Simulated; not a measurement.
LiSbWO₆ — O-17 NMR of the central transition

Cell: a Materials Project structure (computed, not necessarily an observed phase), taken as it stands.

Space group Imma (No. 74); a = 7.2087, b = 7.4259, c = 10.3456 Å.

```
site  Wyckoff  site symmetry       x       y       z
  Li       4b          2/m..  0.0000  0.0000  0.5000
  Sb       4d          .2/m.  0.2500  0.2500  0.7500
   W       4a          2/m..  0.0000  0.5000  0.0000
  O7      16j              1  0.1941  0.4437  0.8777
  O8       4e            mm2  0.0000  0.2500  0.6656
 O15       4e            mm2  0.5000  0.2500  0.4451
```

One atom of each set is listed; the run and its k-mesh use a cell of 18 atoms with edges of 7.32, 7.32, 7.32 Å.

Method: Kohn–Sham DFT, PBE, plane waves and PAW (field gradients read without the response of the frozen cores, which leaves them typically 4 to 6 % off), scalar-relativistic, 420 eV cutoff, Γ-centred 5×5×5 k-points, Fermi–Dirac smearing 0.02 eV.

O-17 has I = 5/2 and Q = -25.58 mb (Pyykkö 2018); at 14.1 T its Larmor frequency is ν₀ = 81.4 MHz. Only the quadrupole interaction is simulated: positions count from each site's isotropic chemical shift, and J coupling is left out, as are shift anisotropy and dipolar coupling, which fast spinning averages.

(1) Give C_Q, η, the quadrupolar product P_Q = |C_Q|(1 + η²/3)^½, the second-order isotropic shift and the breadth of the pattern (fast magic-angle spinning) for each O site.

Answers

(1) 

| site | first shell | C_Q (MHz) | η | P_Q (MHz) | δ_QIS (ppm) | breadth (kHz) |
| --- | --- | --- | --- | --- | --- | --- |
| O7 | 1 W at 1.93 Å, 1 Sb at 1.99 Å, angle 137°; also 1 Li at 2.58 Å | -5.10 | 0.20 | 5.14 | -23.9 | 4.39 |
| O8 | 2 Sb at 2.00 Å, angle 128°; also 2 Li at 2.53 Å | 6.38 | 0.82 | 7.06 | -45.1 | 8.31 |
| O15 | 2 W at 1.94 Å, angle 146° | -2.11 | 0.37 | 2.16 | -4.20 | 0.790 |

δ_QIS = −(ν_Q²/30ν₀²)[I(I+1) − 3/4](1 + η²/3) × 10⁶ ppm with ν_Q = 3|C_Q|/[2I(2I−1)]; it falls as 1/B₀² in ppm, and the breadth as 1/B₀ in kHz.

At O15 V_zz runs parallel to the line that joins its two neighbours (within 1°).

The largest force is 0.6 eV/Å, so the atoms aren't at the calculated equilibrium and relaxing them would move these values. Without spin–orbit coupling the gradients at and beside W can be off by some per cent, at some sites by more.

Run time: the run behind this (18 atoms in its input) took 54 s of wall time on one thread of Arm Neoverse V2. Launch command: `dft run input.yaml --threads 1 --pin off --max-ram 2560MiB --backend cpu --events-out ev --progress --plain --runs-dir out`. The host was shared with other jobs. The program was a development build.
